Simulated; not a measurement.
**Energy ranking of V structures**

The calculation used DFT PBEsol, scalar-relativistic, plane waves, PAW. All cells share a 420 eV cutoff and Γ-centred k meshes spaced at most 0.3 Å⁻¹ (0.19 for metals, 2π included).

Temperature and zero-point effects are left out. Larger cells and other orderings weren't all tried, so the list isn't exhaustive. The k mesh leaves about 4 meV/atom of noise in metals. No run with spin kept a moment.

```
 #                 started from         space group  atoms  V (Å³/atom)  ΔE (meV/atom)  gap on mesh (eV)
 1                database cell     Im-3m (No. 229)      1         13.0              0              0.00
 2     beta-tungsten (A15) type     Pm-3n (No. 223)      8         13.2             55              0.00
 3            indium (bct) type    I4/mmm (No. 139)      1         13.1             97              0.00
 4                   omega type    P6/mmm (No. 191)      3         13.1            136              0.00
 5                    dhcp type  P6_3/mmc (No. 194)      4         13.3            256              0.00
 6           alpha-mercury type      R-3m (No. 166)      1         13.2            258              0.00
 7           samarium (9R) type      R-3m (No. 166)      3         13.3            262              0.00
 8                database cell     Fm-3m (No. 225)      1         13.4            266              0.00
 9                     hcp type  P6_3/mmc (No. 194)      2         13.3            270              0.00
10  alpha-gallium type, changed       Fmmm (No. 69)      2         13.4            272              0.00
11    lonsdaleite type, changed  P6_3/mmc (No. 194)      4         13.4            412              0.00
12                beta-tin type  I4_1/amd (No. 141)      2         13.4            488              0.00
13        simple hexagonal type    P6/mmm (No. 191)      1         13.6            501              0.00
14            simple cubic type     Pm-3m (No. 221)      1         14.0            877              0.00
15    alpha-boron type, changed      R-3m (No. 166)     12         15.3            952              0.00
16       graphite type, changed  P6_3/mmc (No. 194)      4         15.1           1165              0.00
17                 diamond type     Fd-3m (No. 227)      2         17.4           2479              0.00
```

The lowest structure: Space group Im-3m (No. 229), cubic, a = 2.959 Å. Around V lie 8 V at 2.56 Å and 6 V at 2.96 Å.

```
V
1.0
    -1.47942    1.47942    1.47942
     1.47942   -1.47942    1.47942
     1.47942    1.47942   -1.47942
V
1
Direct
  0.00000 0.00000 0.00000
```

The second: Space group Pm-3n (No. 223), cubic, a = 4.728 Å. V on Wyckoff site a (2 atoms of the primitive cell) is coordinated by 12 V at 2.64 Å; around V on Wyckoff site c (6 atoms of the primitive cell) lie 2 V at 2.36 Å, 4 V at 2.64 Å and 8 V at 2.90 Å.

Run times: 27 of the runs behind this (PBEsol cell relaxation) took 2.4 s to 5.7 min of wall time each (median 54 s), on 1 to 4 threads of Intel Xeon 6975P-C (Granite Rapids) or Intel Xeon Platinum 8259CL (Skylake/Cascade Lake), where recorded. Some hosts were shared, and the program was a development build.
